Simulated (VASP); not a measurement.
**LaMg under changes of volume**

One of the cells (31.791 Å³/atom); the others are scaled copies at fixed shape and fractional positions:

```xyz
2
Lattice="3.9913 0.0000 0.0000 0.0000 3.9913 0.0000 0.0000 0.0000 3.9913" Properties=species:S:1:pos:R:3 pbc="T T T"
La    1.9956    1.9956    1.9956
Mg    0.0000    0.0000    0.0000
```

```yaml
Program: VASP 6.6.1
Functional: PBE
Potentials_or_basis: VASP PAW PBE potentials, release 64 (La, Mg)
Cutoff: 520 eV
k_mesh: 7 × 7 × 7
Occupations: fermi-dirac, width 0.05 eV
Spin: no spin polarisation
```

```tsv
volume (Å³/atom)	energy over the lowest point (meV/atom)	pressure (GPa)
29.297	?	?
29.921	6.81	1.7
30.544	1.64	0.9
31.791	0.00	-0.5
32.414	3.04	-1.1
33.037	8.37	-1.6
```

What does the run at 29.297 Å³/atom give?

Energy over the lowest point 15.24 meV/atom; pressure 2.6 GPa.

Worked out: A Birch-Murnaghan fit of order 3 (a polynomial in V^(-2/3)) to the other rows has its minimum at 31.35 Å³/atom with B0 = V·E''(V) = 34 GPa and B' = 3.5. It gives 15.26 meV/atom at 29.297 Å³/atom, against the run's 15.24, and -dE/dV = 2.6 GPa, against 2.6.

Energies are extrapolated to zero smearing.

Cost: 6 timed runs behind this (PBE equation of state; inputs of 2 atoms) took 20 to 26 s of wall time each (median 22 s), on one MPI rank of Intel Xeon Platinum 8488C (Sapphire Rapids). Launch command: `mpirun -np 1 vasp_std > vasp.out`. The hosts were shared with other jobs.
